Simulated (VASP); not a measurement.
Wanted: the native input for a VASP 6.6.1 run.

```yaml
Task: single point
Functional: PBE
Potentials_or_basis: VASP PAW PBE potentials, release 64 (K_sv)
Cutoff: 520 eV
k_mesh: 7 × 7 × 7
Occupations: fermi-dirac, width 0.05 eV
Spin: no spin polarisation
Further_INCAR_settings: ALGO = Normal; EDIFF = 1e-07; NBANDS = 10
```

The structure of K lies in POSCAR:

```
K
1.0
    0.0372390000      3.4688320000      3.2843240000
    3.3558710000      0.0120580000      3.3095050000
    3.4062990000      3.5444410000     -0.0383700000
K
1
Direct
   -0.0037510000      0.0032410000      0.0026430000
```

This isn't the form of K at room conditions, which is bcc.

The cell isn't the ideal one: cell strained at random at fixed volume.

These files were run (other wordings do the same):

INCAR

```
PREC = Accurate ; ENCUT = 520
EDIFF = 1E-7 ; ISMEAR = -1
SIGMA = 0.05 ; LREAL = F
LASPH = T ; NELM = 100
ALGO = Normal ; ISIF = 2
LWAVE = F ; LCHARG = F
GGA = PE ; NBANDS = 10
```

KPOINTS

```
Automatic mesh
0
Gamma
  7 7 7
```

Potentials or basis: VASP PAW PBE potentials, release 64 (K_sv).

The run is started by

```sh
$ cat potpaw_PBE.64/K_sv/POTCAR > POTCAR
$ mpirun -np 1 vasp_std > vasp.out
```

It gave:

* Pressure: -0.2 GPa
* Band gap on the k mesh: none (metal or under the smearing width)

Run time: 62 s on 1 thread of Intel(R) Xeon(R) 6975P-C (Granite Rapids) (shared host), peak memory 0.28 GiB.
